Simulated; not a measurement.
**Zn on a Ga site in GaAs, calculated**

All numbers are calculated (PBE, no spin polarisation, no spin-orbit coupling; PAW set soft_2, 420 eV, k-mesh 3×3×3), not measured.

The relaxed host crystal (Kohn–Sham gap 0.16 eV on this mesh):

```xyz
2
Lattice="0.0000 2.8730 2.8730 2.8730 0.0000 2.8730 2.8730 2.8730 0.0000" Properties=species:S:1:pos:R:3 pbc="T T T"
Ga    0.0000    0.0000    0.0000
As    1.4365    1.4365    1.4365
```

Supercell of 32 atoms, rows of the matrix [[1,1,-3],[1,1,1],[1,-3,1]] times the cell vectors; Zn on a Ga site at (0.000, 0.000, 0.000) in fractions of the cell above. Atoms are relaxed at the host's cell.

Question: How does the lattice relax around the defect?

Answer: Distances from the Zn atom (Å), by shell of the perfect crystal:

```csv
shell,perfect crystal,"relaxed, charge 0"
4 As,2.49,2.47
```

```
charge  gap of the cell on the mesh (eV)
     0                              0.00
```

Question: What do these numbers say about the valence and the carriers?

Answer: The host's gap is narrow at this level, and the cell is left with a partly filled band, so the electrons or holes that the defect brings lie in a band of the host and aren't shown to be bound to it.

No formation energy is given, since the neutral cell holds a carrier in a band.

Caveats: the run had no spin, so the odd electron couldn't take a moment, and a state with one unpaired electron may lie lower; small supercell, so energies and levels can be off by tenths of an eV; the atoms kept the symmetry of the start, so a distorted state could lie lower.

Zinc fits the gallium site with almost no strain: the four Zn–As bonds relax to 2.47 Å, against 2.49 Å in the host, as expected for neighbours in the same row with similar tetrahedral radii. Zn brings one valence electron fewer than Ga, so the carrier is a hole, in states at the valence-band top that are mainly As 4p. The filled Zn 3d shell lies well below them and offers no level to trap it. This agrees with zinc's familiar role as a shallow acceptor in GaAs.

The zero gap of the doped cell isn't independent evidence for that role, because an odd number of electrons in doubly occupied bands must leave one band partly filled. The host gap of 0.16 eV is far below the measured one, probably because the semilocal functional lacks the derivative discontinuity and gives a slightly expanded lattice. An acceptor binding energy can't be read from these data, since the effective-mass orbit of a shallow hole would extend well beyond this cell.

Wall time of the runs, where recorded: PBE cell relaxation (2 atoms), 2.5 s; PBE single point (32 atoms), 25 s; PBE relaxation (32 atoms), 63 s. They ran on 8 threads of Arm Neoverse V1. Launch command: `dft run input.yaml --threads 8 --pin off --max-ram 16384MiB --backend cpu --events-out ev --progress --plain --runs-dir out`. The times give a sense of scale, and aren't a controlled comparison. The machines were shared with other jobs. The program was a development build.
